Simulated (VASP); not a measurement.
Set up this calculation in VASP 6.6.1, as the native input.

```yaml
Task: relaxation of shape and atoms at fixed volume
Functional: LDA
Potentials_or_basis: VASP PAW LDA potentials, release 64 (Si, O)
Cutoff: 600 eV
k_mesh: 6 × 6 × 5
Occupations: gaussian, width 0.03 eV
Spin: no spin polarisation
Further_INCAR_settings: ALGO = Normal; EDIFF = 1e-07; IBRION = 2; EDIFFG = -0.01; NSW = 40; ISIF = 4
```

The structure of SiO2 (Quartz) lies in POSCAR:

```
SiO2                                    
1.0
    4.8630721066     -0.0000000000      0.0000000000
   -2.4315360533      4.2115439848      0.0000000000
    0.0000000000     -0.0000000000      5.3656329569
  Si              O             
     3     6
Direct
     0.5361353412048434    0.0000000000000000    0.3333333332999970
     1.0000000000000000    0.5361353412048434    0.6666666667000030
     0.4638646587951565    0.4638646587951565    0.0000000000000000
     0.1336898829254788    0.4110253287433281    0.8885982588750425
     0.5889746712566718    0.7226645541821508    0.2219315921750394
     0.2773354458178492    0.8663101170745212    0.5552649255750455
     0.4110253287433281    0.1336898829254788    0.1114017411249576
     0.7226645541821508    0.5889746712566718    0.7780684078249605
     0.8663101170745212    0.2773354458178492    0.4447350744249547
```

These files were run (other wordings do the same):

INCAR

```
SYSTEM = SiO2
ALGO = Normal ; EDIFF = 1E-7
EDIFFG = -0.01 ; ENCUT = 600
GGA = CA ; IBRION = 2
ISIF = 4 ; ISMEAR = 0
KPAR = 4 ; LASPH = .TRUE.
LCHARG = .FALSE. ; LREAL = .FALSE.
LWAVE = .FALSE. ; NELM = 80
NSW = 40 ; PREC = Accurate
SIGMA = 0.03
```

KPOINTS

```
k-points
0
G
  6 6 5
  0 0 0
```

Potentials or basis: VASP PAW LDA potentials, release 64 (Si, O).

The run is started by

```sh
$ cat potpaw_LDA.64/Si/POTCAR potpaw_LDA.64/O/POTCAR > POTCAR
$ mpirun -np 4 vasp_std > vasp.out
```

It gave:

The pressure after relaxing is 0.0 GPa, the largest force after relaxing is 0.005 eV/Å and the band gap on the k mesh is 5.83 eV, indirect (least direct gap 6.12 eV).

Caveat: the relaxation stopped at its first step, so nothing moved; an odd mesh through Γ misses points on the zone boundary, where band edges often lie.

It took 32 s on 4 MPI ranks on AMD EPYC 7R13 Processor (Zen 3), on a shared host, peak memory 0.22 GiB a rank.
